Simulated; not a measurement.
Theory: DFT PBE, scalar-relativistic, plane waves, PAW. Settings: cutoff 420 eV, Γ-centred meshes spaced at most about 0.3 Å⁻¹, and about 0.25 Å⁻¹ or finer for metals (2π included), Gaussian smearing. No spin polarisation.

Each guess is relaxed in cell and atoms at zero pressure, on a coarse mesh first where it starts far from rest and then on a converged one. The steps can't lower the symmetry of the start, but it can rise. Energies are static (0 K, no zero-point motion).

This guess for MoIr3 isn't its lowest structure:

```
Mo Ir
1.0
     0.00000    3.17119    3.17119
     3.17119    0.00000    3.17119
     3.17119    3.17119    0.00000
Mo Ir
1 3
Direct
  0.00000 0.00000 0.00000
  0.25000 0.25000 0.25000
  0.75000 0.75000 0.75000
  0.50000 0.50000 0.50000
```

Problem. What does it relax into?

Solution. Fm-3m at 15.9 Å³/atom → Fm-3m (BiF3 (D0_3) type) at 15.2 Å³/atom. Conventional cell: a = 6.237 Å. Around Mo lie 8 Ir at 2.70 Å and 6 Ir at 3.12 Å; around Ir on a site of symmetry -43m lie 4 Ir at 2.70 Å, 4 Mo at 2.70 Å and 6 Ir at 3.12 Å; Ir on a site of symmetry m-3m has 8 Ir at 2.70 Å and 6 Mo at 3.12 Å.

```
Mo Ir
1.0
     0.00000    3.11838    3.11838
     3.11838    0.00000    3.11838
     3.11838    3.11838    0.00000
Mo Ir
1 3
Direct
  0.00000 0.00000 0.00000
  0.25000 0.25000 0.25000
  0.75000 0.75000 0.75000
  0.50000 0.50000 0.50000
```

Problem. Compare it with the lowest MoIr3 structure at this level.

Solution. It lies 0.66 eV/atom above the lowest of the 6 forms computed, a structure that the Crystallography Open Database (COD) lists, of the Ni3Sn (D0_19) type. Space group P6_3/mmc (No. 194), hexagonal, a = 5.537 Å, c = 4.413 Å. Mo is surrounded by 12 Ir at 2.73–2.77 Å; Ir has 8 Ir at 2.72–2.77 Å and 4 Mo at 2.73–2.77 Å. That form has 14.6 Å³/atom and no gap on its mesh, nor has the guess's end. Counting all near atoms (those within 1.25 times the shortest distance at each site; a plus sign parts nearer from farther groups), the guess's end has Mo 8+6, Ir 8+6 and the lowest form has Mo 12, Ir 12.

These runs have no spin–orbit coupling, which can matter for Ir. Some structure types and database cells were kept out of the candidates from the start, so a known form may be missing.
